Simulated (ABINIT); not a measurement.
# NbB2 (P6/mmm) in ABINIT: further runs

The runs below take NbB2 through single point, with r2SCAN, HSE06.

Everything below comes from runs of ABINIT 10.8.3 (patched build). Logs are shortened: lines on timing, memory, paths and dates and some standing lists are left out, and cuts for length are marked. The log counts tension as positive stress, the text compression.

## 1. Starting point

The structure is hexagonal, space group P6/mmm (No. 191). The conventional cell has a = 3.086 Å, b = 3.086 Å, c = 3.306 Å, α = 90.00°, β = 90.00°, γ = 120.00°. Around Nb (site symmetry 6/mmm) lie 12 B at 2.43 Å. B (site symmetry -6m2) has 3 B at 1.78 Å as nearest neighbours.

## 2. Single point, r2SCAN

run.abi

```
# Pseudopotentials
pp_dirpath "./"
pseudos "Nb.upf, B.upf"

# Structure
acell 3*1.0
rprim
     5.8316948206     0.0000000000     0.0000000000
    -2.9158474103     5.0503958618     0.0000000000
     0.0000000000     0.0000000000     6.2474345680
ntypat 2
znucl 41 5
natom 3
typat 1 2 2
xcart
     0.0000000000     0.0000000000     0.0000000000
     2.9158474106     1.6834652871     3.1237172840
    -0.0000000003     3.3669305747     3.1237172840

# Plane-wave basis
ecut 52.0

# k points
kptopt 1
ngkpt 10 10 8
nshiftk 1
shiftk 0.0 0.0 0.0

# Exchange and correlation
ixc -497498
usekden 1
nc_xccc_gspace 1
boxcutmin 3.0

# Bands and occupations
nband 14
occopt 3
tsmear 0.05 eV

# SCF cycle
nstep 100
tolvrs 1.0e-9

# Output
iomode 3
prtwf 0
prtden 0
prteig 0
prtebands 0
```

Potentials or basis: unnamed-code NC r2SCAN.

On the command line:

```bash
> mpirun --bind-to none -np 4 abinit run.abi > log 2>&1
```

run.abo:

```text
[... set-up lines left out ...]
 ETOT  1  -73.441618308778    -7.344E+01 1.079E-01 7.275E+03
 ETOT  2  -73.506613967187    -6.500E-02 8.566E-02 5.293E+03
 ETOT  3  -73.668917740593    -1.623E-01 7.688E-03 5.446E+01
 ETOT  4  -73.670279852526    -1.362E-03 6.133E-03 2.557E+00
 ETOT  5  -73.670338082681    -5.823E-05 3.265E-03 2.642E-02
 ETOT  6  -73.670338580882    -4.982E-07 4.109E-03 6.303E-04
 ETOT  7  -73.670338590972    -1.009E-08 1.877E-03 3.936E-05
 ETOT  8  -73.670338591660    -6.882E-10 2.266E-03 2.271E-07
 ETOT  9  -73.670338591664    -3.880E-12 8.799E-04 1.780E-08
 ETOT 10  -73.670338591661     3.268E-12 8.598E-04 3.509E-10

 At SCF step   10       vres2   =  3.51E-10 < tolvrs=  1.00E-09 =>converged.

Result for kinetic energy density :

--------------------------------------------------------------------------------
 Total kinetic energy density [Ha/Bohr^3]
)     Maximum=    2.0584E+00  at reduced coord.    0.9167    0.9667    0.9844
)     Minimum=    1.3446E-02  at reduced coord.    0.6667    0.3333    0.0000
   Integrated=    2.2273E+01
--------------------------------------------------------------------------------

 Cartesian components of stress tensor (hartree/bohr^3)
  sigma(1 1)= -1.95109501E-04  sigma(3 2)=  0.00000000E+00
  sigma(2 2)= -1.95109501E-04  sigma(3 1)=  0.00000000E+00
  sigma(3 3)= -1.69265438E-04  sigma(2 1)=  0.00000000E+00

--- !ResultsGS
iteration_state: {dtset: 1, }
comment   : Summary of ground state results
lattice_vectors:
- [  5.8316948,   0.0000000,   0.0000000, ]
- [ -2.9158474,   5.0503959,   0.0000000, ]
- [  0.0000000,   0.0000000,   6.2474346, ]
lattice_lengths: [   5.83169,    5.83169,    6.24743, ]
lattice_angles: [ 90.000,  90.000, 120.000, ] # degrees, (23, 13, 12)
lattice_volume:   1.8400174E+02
convergence: {deltae:  3.268E-12, res2:  3.509E-10, residm:  8.598E-04, diffor: null, }
etotal    :  -7.36703386E+01
entropy   :   0.00000000E+00
fermie    :   5.80185114E-01
cartesian_stress_tensor: # hartree/bohr^3
- [ -1.95109501E-04,   0.00000000E+00,   0.00000000E+00, ]
- [  0.00000000E+00,  -1.95109501E-04,   0.00000000E+00, ]
- [  0.00000000E+00,   0.00000000E+00,  -1.69265438E-04, ]
pressure_GPa:   5.4869E+00
xred      :
- [  0.0000E+00,   0.0000E+00,   0.0000E+00, Nb]
- [  6.6667E-01,   3.3333E-01,   5.0000E-01,  B]
- [  3.3333E-01,   6.6667E-01,   5.0000E-01,  B]
cartesian_forces: # hartree/bohr
- [ -1.92385841E-30,  -3.33222050E-30,  -0.00000000E+00, ]
- [ -4.80964601E-30,  -4.99833076E-30,  -0.00000000E+00, ]
- [  6.73350442E-30,   8.33055126E-30,  -0.00000000E+00, ]
force_length_stats: {min:   3.84771681E-30, max:   1.07115903E-29, mean:   7.16529240E-30, }
...

 Integrated electronic density in atomic spheres:
 ------------------------------------------------
 Atom  Sphere_radius  Integrated_density
    1        2.00000          9.47360939
    2        2.00000          2.81019316
    3        2.00000          2.81019316
================================================================================

 ----iterations are completed or convergence reached----

 Mean square residual over all n,k,spin=   24.367E-07; max=  85.978E-05
 reduced coordinates (array xred) for    3 atoms
       0.000000000000      0.000000000000      0.000000000000
       0.666666666667      0.333333333333      0.500000000000
       0.333333333333      0.666666666667      0.500000000000
 rms dE/dt=  2.0989E-29; max dE/dt=  1.6829E-29; dE/dt below (all hartree)
    1       0.000000000000      0.000000000000      0.000000000000
    2       0.000000000000      0.000000000000      0.000000000000
    3      -0.000000000000     -0.000000000000      0.000000000000

 cartesian coordinates (angstrom) at end:
    1      0.00000000000000     0.00000000000000     0.00000000000000
    2      1.54299999895450     0.89085146476343     1.65299999887520
    3      0.00000000000000     1.78170292952686     1.65299999887520

 cartesian forces (hartree/bohr) at end:
    1     -0.00000000000000    -0.00000000000000    -0.00000000000000
    2     -0.00000000000000    -0.00000000000000    -0.00000000000000
    3      0.00000000000000     0.00000000000000    -0.00000000000000
 frms,max,avg= 4.4429607E-30 8.3305513E-30   0.000E+00  0.000E+00  0.000E+00 h/b

 cartesian forces (eV/Angstrom) at end:
    1     -0.00000000000000    -0.00000000000000    -0.00000000000000
    2     -0.00000000000000    -0.00000000000000    -0.00000000000000
    3      0.00000000000000     0.00000000000000    -0.00000000000000
 frms,max,avg= 2.2846622E-28 4.2837417E-28   0.000E+00  0.000E+00  0.000E+00 e/A
 length scales=  1.000000000000  1.000000000000  1.000000000000 bohr
              =  0.529177210544  0.529177210544  0.529177210544 angstroms
 Fermi (or HOMO) energy (hartree) =   0.58019   Average Vxc (hartree)=  -0.53722
 Eigenvalues (hartree) for nkpt=  70  k points:
 kpt#   1, nband= 14, wtk=  0.00125, kpt=  0.0000  0.0000  0.0000 (reduced coord)
  -1.53746   -0.63703   -0.61876   -0.61876    0.01603    0.41259    0.41259    0.41472
   0.45444    0.63053    0.63053    0.70546    0.70547    0.74581
      occupation numbers for kpt#   1
   2.00000    2.00000    2.00000    2.00000    2.00000    2.00000    2.00000    2.00000
   2.00000    0.00000    0.00000    0.00000    0.00000    0.00000
 prteigrs : prtvol=0 or 1, do not print more k-points.

--- !EnergyTerms
iteration_state     : {dtset: 1, }
comment             : Components of total free energy in Hartree
kinetic             :  2.22727009397725E+01
hartree             :  7.78777179595931E+00
xc                  : -2.10228998518937E+01
Ewald energy        : -5.73071140624363E+01
psp_core            :  2.23357387717725E+00
local_psp           : -3.56734207025507E+01
non_local_psp       :  8.03939350458382E+00
internal            : -7.36699944993878E+01
'-kT*entropy'       : -3.44092273122983E-04
total_energy        : -7.36703385916610E+01
total_energy_eV     : -2.00467203828989E+03
band_energy         : -3.14784914900919E+00
...

 Cartesian components of stress tensor (hartree/bohr^3)
  sigma(1 1)= -1.95109501E-04  sigma(3 2)=  0.00000000E+00
  sigma(2 2)= -1.95109501E-04  sigma(3 1)=  0.00000000E+00
  sigma(3 3)= -1.69265438E-04  sigma(2 1)=  0.00000000E+00

-Cartesian components of stress tensor (GPa)         [Pressure=  5.4869E+00 GPa]
- sigma(1 1)= -5.74031969E+00  sigma(3 2)=  0.00000000E+00
- sigma(2 2)= -5.74031969E+00  sigma(3 1)=  0.00000000E+00
- sigma(3 3)= -4.97996111E+00  sigma(2 1)=  0.00000000E+00

== END DATASET(S) ==============================================================
================================================================================

 -outvars: echo values of variables after computation  --------
            acell      1.0000000000E+00  1.0000000000E+00  1.0000000000E+00 Bohr
           etotal     -7.3670338592E+01
            fcart     -1.9238584051E-30 -3.3322205041E-30 -0.0000000000E+00
                      -4.8096460127E-30 -4.9983307562E-30 -0.0000000000E+00
                       6.7335044178E-30  8.3305512604E-30 -0.0000000000E+00
            rprim      5.8316948206E+00  0.0000000000E+00  0.0000000000E+00
                      -2.9158474103E+00  5.0503958618E+00  0.0000000000E+00
                       0.0000000000E+00  0.0000000000E+00  6.2474345680E+00
           strten     -1.9510950050E-04 -1.9510950070E-04 -1.6926543763E-04
                       0.0000000000E+00  0.0000000000E+00  0.0000000000E+00
           xangst      0.0000000000E+00  0.0000000000E+00  0.0000000000E+00
                       1.5429999990E+00  8.9085146476E-01  1.6529999989E+00
                       3.6384631741E-16  1.7817029295E+00  1.6529999989E+00
             xred      0.0000000000E+00  0.0000000000E+00  0.0000000000E+00
                       6.6666666667E-01  3.3333333333E-01  5.0000000000E-01
                       3.3333333333E-01  6.6666666667E-01  5.0000000000E-01
 Calculation completed.
```

Run time: 2.4 min. Hardware: 4 MPI ranks of Intel Xeon 6975P-C (Granite Rapids), shared host; peak memory 0.68 GiB.

What came out:

```yaml
Free_energy: -2004.6720 eV
Pressure: 5.5 GPa
Band_gap_on_the_k_mesh: none (metal or under the smearing width)
Valence_electrons_inside_the_program's_atomic_spheres: Nb 9.47; B 2.81
```

Stress tensor (GPa, compression positive):
```
5.74 0.00 0.00
0.00 5.74 0.00
0.00 0.00 4.98
```

Levels at points of the mesh, in eV from the Fermi level:
```
           k point  band 7  band 8  band 9  band 10  band 11  band 12
(0.00, 0.00, 0.00)   -4.56   -4.50   -3.42     1.37     1.37     3.41
(0.50, 0.00, 0.00)   -5.58   -4.71   -4.52     0.36     1.82     2.77
(0.00, 0.00, 0.50)   -2.06   -2.06   -1.85    -1.85    -1.21    -1.21
(0.50, 0.00, 0.50)   -6.65   -6.19   -3.69     2.33     3.15     3.69
```

## 3. Single point, r2SCAN

run.abi: that of step 2 with these lines changed.

```diff
@@ -2,3 +2,3 @@
 pp_dirpath "./"
-pseudos "Nb.upf, B.upf"
+pseudos "Nb_ONCV_PBE-1.2.upf, B_ONCV_PBE-1.2.upf"
 
@@ -20,3 +20,3 @@
 # Plane-wave basis
-ecut 52.0
+ecut 49.0
 
@@ -31,4 +31,2 @@
 usekden 1
-nc_xccc_gspace 1
-boxcutmin 3.0
```

Potentials or basis: SG15 NC PBE v1.2.

On the command line:

```bash
> mpirun --bind-to none -np 4 abinit run.abi > log 2>&1
```

run.abo:

```text
.Version 10.8.3 of ABINIT
 Symmetries : space group P6/m m m (#191); Bravais hP (primitive hexag.)
================================================================================
 Values of the parameters that define the memory need of the present run
     intxc =       0    ionmov =       0      iscf =       7    lmnmax =       6
     lnmax =       6     mgfft =      40  mpssoang =       3    mqgrid =    3001
     natom =       3  nloc_mem =       1    nspden =       1   nspinor =       1
    nsppol =       1      nsym =      24    n1xccc =       0    ntypat =       2
    occopt =       3   xclevel =       2
       mpw =        3032          nfft =       64000          nkpt =          70
================================================================================
================================================================================

--------------------------------------------------------------------------------
------------- Echo of variables that govern the present computation ------------
[... 222 lines left out ...]
================================================================================

 -outvars: echo values of variables after computation  --------
            acell      1.0000000000E+00  1.0000000000E+00  1.0000000000E+00 Bohr
           etotal     -6.2819696560E+01
            fcart     -1.9238584051E-30 -1.1107401680E-30 -0.0000000000E+00
                       3.8477168102E-30  2.2214803361E-30 -0.0000000000E+00
                      -1.9238584051E-30 -1.1107401680E-30 -0.0000000000E+00
            rprim      5.8316948206E+00  0.0000000000E+00  0.0000000000E+00
                      -2.9158474103E+00  5.0503958618E+00  0.0000000000E+00
                       0.0000000000E+00  0.0000000000E+00  6.2474345680E+00
           strten     -1.1701539201E-04 -1.1701539226E-04 -1.3908994668E-04
                       0.0000000000E+00  0.0000000000E+00  0.0000000000E+00
           xangst      0.0000000000E+00  0.0000000000E+00  0.0000000000E+00
                       1.5429999990E+00  8.9085146476E-01  1.6529999989E+00
                       3.6384631741E-16  1.7817029295E+00  1.6529999989E+00
             xred      0.0000000000E+00  0.0000000000E+00  0.0000000000E+00
                       6.6666666667E-01  3.3333333333E-01  5.0000000000E-01
                       3.3333333333E-01  6.6666666667E-01  5.0000000000E-01
 Calculation completed.
```

Wall time 42 s (4 MPI ranks of Intel Xeon 6975P-C (Granite Rapids), shared host); peak memory 0.32 GiB.

Results:

```
Free energy                                           : -1709.4110 eV
Pressure                                              : 3.7 GPa
Band gap on the k mesh                                : none (metal or under the smearing width)
Valence electrons inside the program's atomic spheres : Nb 9.47; B 2.83
```

Caveat: the potentials were made for another functional, which shifts forces and pressure.

## 4. Single point, r2SCAN

run.abi: that of step 3 with these lines changed.

```diff
@@ -2,3 +2,3 @@
 pp_dirpath "./"
-pseudos "Nb_ONCV_PBE-1.2.upf, B_ONCV_PBE-1.2.upf"
+pseudos "Nb.upf, B.upf"
 
@@ -31,2 +31,4 @@
 usekden 1
+nc_xccc_gspace 1
+boxcutmin 3.0
```

Potentials or basis: PseudoDojo NC SR PBE v0.4.1 standard.

On the command line:

```bash
> mpirun --bind-to none -np 4 abinit run.abi > log 2>&1
```

run.abo:

```text
.Version 10.8.3 of ABINIT
 Symmetries : space group P6/m m m (#191); Bravais hP (primitive hexag.)
================================================================================
 Values of the parameters that define the memory need of the present run
     intxc =       0    ionmov =       0      iscf =       7    lmnmax =       6
     lnmax =       6     mgfft =      60  mpssoang =       3    mqgrid =    3001
     natom =       3  nloc_mem =       1    nspden =       1   nspinor =       1
    nsppol =       1      nsym =      24    n1xccc =    2501    ntypat =       2
    occopt =       3   xclevel =       2
       mpw =        3032          nfft =      216000          nkpt =          70
================================================================================
================================================================================

--------------------------------------------------------------------------------
------------- Echo of variables that govern the present computation ------------
--------------------------------------------------------------------------------
 -outvars: echo values of preprocessed input variables --------
            acell      1.0000000000E+00  1.0000000000E+00  1.0000000000E+00 Bohr
              amu      9.29063800E+01  1.08110000E+01
        boxcutmin      3.00000000E+00
             ecut      4.90000000E+01 Hartree
                       outvar_i_n : Printing only first  50 k-points.
              ixc     -497498
                       outvar_i_n : Printing only first  50 k-points.
         kptrlatt       10    0    0      0   10    0      0    0    8
          kptrlen      4.99794765E+01
            natom           3
            nband          14
   nc_xccc_gspace           1
[... 201 lines left out ...]
'-kT*entropy'       : -3.58821481764370E-04
total_energy        : -6.90767328639154E+01
total_energy_eV     : -1.87967365857045E+03
band_energy         : -3.32932201582885E+00
...

 Cartesian components of stress tensor (hartree/bohr^3)
  sigma(1 1)= -1.53003357E-04  sigma(3 2)=  0.00000000E+00
  sigma(2 2)= -1.53003357E-04  sigma(3 1)=  0.00000000E+00
  sigma(3 3)= -1.27541815E-04  sigma(2 1)=  0.00000000E+00

-Cartesian components of stress tensor (GPa)         [Pressure=  4.2518E+00 GPa]
- sigma(1 1)= -4.50151419E+00  sigma(3 2)=  0.00000000E+00
- sigma(2 2)= -4.50151419E+00  sigma(3 1)=  0.00000000E+00
- sigma(3 3)= -3.75240975E+00  sigma(2 1)=  0.00000000E+00

== END DATASET(S) ==============================================================
================================================================================

 -outvars: echo values of variables after computation  --------
            acell      1.0000000000E+00  1.0000000000E+00  1.0000000000E+00 Bohr
           etotal     -6.9076732864E+01
            fcart     -0.0000000000E+00  4.4429606722E-30 -0.0000000000E+00
                      -0.0000000000E+00  1.1107401680E-30 -0.0000000000E+00
                      -0.0000000000E+00 -5.5537008402E-30 -0.0000000000E+00
            rprim      5.8316948206E+00  0.0000000000E+00  0.0000000000E+00
                      -2.9158474103E+00  5.0503958618E+00  0.0000000000E+00
                       0.0000000000E+00  0.0000000000E+00  6.2474345680E+00
           strten     -1.5300335728E-04 -1.5300335749E-04 -1.2754181489E-04
                       0.0000000000E+00  0.0000000000E+00  0.0000000000E+00
           xangst      0.0000000000E+00  0.0000000000E+00  0.0000000000E+00
                       1.5429999990E+00  8.9085146476E-01  1.6529999989E+00
                       3.6384631741E-16  1.7817029295E+00  1.6529999989E+00
             xred      0.0000000000E+00  0.0000000000E+00  0.0000000000E+00
                       6.6666666667E-01  3.3333333333E-01  5.0000000000E-01
                       3.3333333333E-01  6.6666666667E-01  5.0000000000E-01
 Calculation completed.
```

Run time: 2.4 min. Hardware: 4 MPI ranks of Intel Xeon 6975P-C (Granite Rapids), shared host; peak memory 0.64 GiB.

What came out:

- Free energy: -1879.6737 eV
- Pressure: 4.3 GPa
- Band gap on the k mesh: none (metal or under the smearing width)
- Valence electrons inside the program's atomic spheres: Nb 9.51; B 2.81

Caveat: a meta-GGA on potentials with a model core is unreliable; the potentials were made for another functional, which shifts forces and pressure.

(Part 1 of 2 ends here.)
